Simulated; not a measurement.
**MgS under changes of volume**

One of the cells (22.670 Å³/atom); the others are scaled copies at fixed shape and fractional positions:

```
CELL_PARAMETERS angstrom
4.03462 0.00000 0.00000
-2.01731 3.49409 0.00000
0.00000 0.00000 6.43229
ATOMIC_POSITIONS crystal
S 0.66667 0.33333 0.87924
S 0.33333 0.66667 0.37924
Mg 0.33333 0.66667 0.99575
Mg 0.66667 0.33333 0.49575
```

The cell comes from a database or a generator and needn't be the stable form of this composition.

* Program: an electronic-structure code
* Functional: r2SCAN
* Potentials or basis: all-electron LAPW, scalar-relativistic
* Cutoff: 191 eV (chosen from the basis error)
* Basis error allowed: 0.002 eV/atom
* k mesh: 8 × 8 × 4
* Occupations: fermi-dirac, width 0.05 eV
* Spin: no spin polarisation

```tsv
volume (Å³/atom)	energy over the lowest point (meV/atom)	pressure (GPa)	gap on the mesh (eV)	largest force (eV/Å)
21.309	16.90	4.2	4.45	0.048
21.763	7.27	2.7	4.34	0.050
22.216	1.75	1.3	4.22	0.053
22.670	0.00	0.0	4.12	0.055
23.123	1.65	-1.1	4.01	0.057
23.576	?	?	?	?
24.030	13.89	-3.1	3.82	0.060
```

Question: What does the run at 23.576 Å³/atom give?

Answer: Energy over the lowest point 6.37 meV/atom; pressure -2.2 GPa; gap on the mesh 3.91 eV; largest force 0.058 eV/Å.

Worked out: A Birch-Murnaghan fit of order 3 (a polynomial in V^(-2/3)) to the other rows has its minimum at 22.67 Å³/atom with B0 = V·E''(V) = 60 GPa and B' = 3.9 at fixed shape and positions, which overstates the stiffness. It gives 6.36 meV/atom at 23.576 Å³/atom, against the run's 6.37, and -dE/dV = -2.2 GPa, against -2.2. A straight line through the other rows of the gap, of slope -5.27 eV per unit of ln V (its deformation potential), gives 3.91 eV, against the run's 3.91.

Energies are extrapolated to zero smearing.

Run times: 7 timed runs behind this (r2SCAN single point; inputs of 4 atoms) took 8.8 to 9.2 s of wall time each (median 8.8 s), on 2 threads of Arm Neoverse V2. Launch command: `dft run input.yaml --threads 2 --pin off --max-ram 8192MiB --backend cpu --events-out ev --progress --plain --runs-dir out`. The hosts were shared, so the times are rough. The program was a development build.
